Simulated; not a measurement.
Barrier of one jump, Na in AlN

These are results of DFT PBE, scalar-relativistic, plane waves, PAW, not measurements. Run with 420 eV cutoff, 2×2×2 k-mesh, shifted by half a step, Gaussian smearing of 0.02 eV, no spin polarisation.

Host crystal, relaxed:

```
Al N
1.0
     0.00000    2.20159    2.20159
     2.20159    0.00000    2.20159
     2.20159    2.20159    0.00000
Al N
1 1
Direct
  0.00000 0.00000 0.00000
  0.75000 0.75000 0.75000
```

In a supercell of 32 host sites with charge +1, interstitial Na hops to an equivalent place, moving 3.11 Å between the relaxed ends. Climbing-image nudged elastic band at fixed cell with images 0 (start) to 6 (end), the path measured over all atoms, converged to 0.05 eV/Å; the order of the saddle wasn't checked, and the small cell leaves errors of about a tenth of an eV.

Supercell rows in host cell vectors: 1 1 -3; -3 1 1; 1 1 1. Na was set at (0.250, 0.250, 0.250) of the host cell.

At the relaxed start Na has 4 Al at 2.14 Å, 6 N at 2.20 Å.

(1) How high is the barrier, and where does the atom pass?

Answers

(1) 1.46 eV at image 2, where Na has 3 N at 1.95 Å, 3 Al at 2.13 Å, 1 N at 2.78 Å.

Cost: 1 run of about 23 core-minutes, on Arm Neoverse V1 (shared hosts).